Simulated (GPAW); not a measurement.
Runs of GPAW 26.7.0 on ZrS2. The structure is trigonal, space group P-3m1 (No. 164). The conventional cell has a = 3.691 Å, b = 3.691 Å, c = 6.041 Å, α = 90.00°, β = 90.00°, γ = 120.00°. Zr (site symmetry -3m) has 6 S at 2.57 Å as nearest neighbours. Around S (site symmetry 3m) lie 3 Zr at 2.57 Å. The cell is a database's computed one.

```csv
task,level,potentials or basis,spin,cell,k mesh,cutoff (eV),maxiter,optimizer,fmax,max steps,convergence,mesh quality,gap on the mesh (eV),pressure (GPa),largest force (eV/Å)
relaxation of cell and atoms,revPBE+D4,"the program's PAW data sets (release 1.2.1) made for this functional, pw",off,relaxed,8 × 8 × 5,600,150,BFGS,0.02 eV/Å,40,density=1e-05 forces=0.0001,not flagged,(a),0.0,-
single point,BHandHLYP,"GPAW PAW data sets (gpaw-data 1.2.1), pw",off,as given,3 × 3 × 2,450,60,-,-,-,-,coarse,(b),-,-
band structure,vdW-DF2,"GPAW PAW data sets (gpaw-data 1.2.1), pw","SOC, no magnetisation",as given,6 × 6 × 3,600,150,-,-,-,-,not flagged,1.19,-,0.57
relaxation of cell and atoms,revPBE+D3(BJ),"the program's PAW data sets (release 1.2.1) made for this functional, pw",off,relaxed to -2 GPa,8 × 8 × 5,600,150,LBFGS,0.05 eV/Å,40,density=1e-05 forces=0.0001,not flagged,0.78,-2.1,0.01
```

Alike in all rows: smearing fermi-dirac 0.05 eV.

Question: Estimate the missing entries.

Answer: (a) 0.70; (b) 4.54.

Caveats: some runs use coarse meshes; an odd mesh through Γ misses points on the zone boundary, where band edges often lie (some runs); the real-space grid changes only in steps as the cell moves (some runs); the PAW data sets were made with another functional, which shifts forces and pressure a little (some runs); exact exchange converges slowly with the k mesh, and this mesh is small (some runs); spin-orbit coupling was added after a scalar SCF, so levels and gaps hold it while energy, forces, pressure and moments don't (some runs); this program's spin-orbit splittings come out too wide for heavy elements (some runs); the mesh misses the band edges, which the band path finds closer together (some runs).

A k mesh can miss the band edges, and rows without SOC leave out spin-orbit coupling on Zr.

Runs at the PBE level aren't shown here.

Wall time of the runs with 3 atoms in the input: vdW-DF2 band structure, 57 s; revPBE+D3(BJ) cell relaxation, 6.8 min; revPBE+D4 cell relaxation, 18 min; BHandHLYP single point, 22 min. They ran on one thread of Arm Neoverse V1 or Arm Neoverse V2. The times give a sense of scale, and aren't a controlled comparison. The hosts were shared with other jobs, which can slow a run.
